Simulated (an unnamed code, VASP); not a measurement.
## One calculation of SiRu, two programs

```
Ru Si
1.0
     2.93544    0.00000    0.00000
     0.00000    2.93544    0.00000
     0.00000    0.00000    2.93544
Ru Si
1 1
Direct
  0.00000 0.00000 0.00000
  0.50000 0.50000 0.50000
```

Change from the starting cell: volume scaled by 1.02.

Alike in both runs: task single point; functional PBE; k mesh 9 × 9 × 9; occupations fermi-dirac, width 0.05 eV; no spin polarisation.

|  | VASP | unnamed code |
| --- | --- | --- |
| version | VASP 6.6.1 | unnamed code |
| potentials or method | VASP PAW PBE potentials, release 64 (Ru_pv, Si) | unnamed-code PAW |
| plane-wave cutoff (eV) | 520 | 420 |
| valence electrons in the cell | 18 | 20 |

```tsv
	VASP	unnamed code	unnamed code less VASP
gap on the k mesh at the Fermi level (eV)	none	none	-
pressure (GPa)	0.3	0.3	+0.02
```

A gap of «none» marks a metal or a gap that the smearing closes. The two sets of potentials don't hold the same shells in valence.

Run times:

- unnamed code: 1.1 s of wall time on 1 thread of an Intel Xeon at 2.3 GHz, started by `dft run input.yaml --threads 1 --pin off --max-ram 3584MiB --backend cpu --events-out ev --progress --plain --runs-dir out`.

Each time is that of a single run on a shared host, so it is rough. A time includes anything else that the run computed. The unnamed code was a development build.
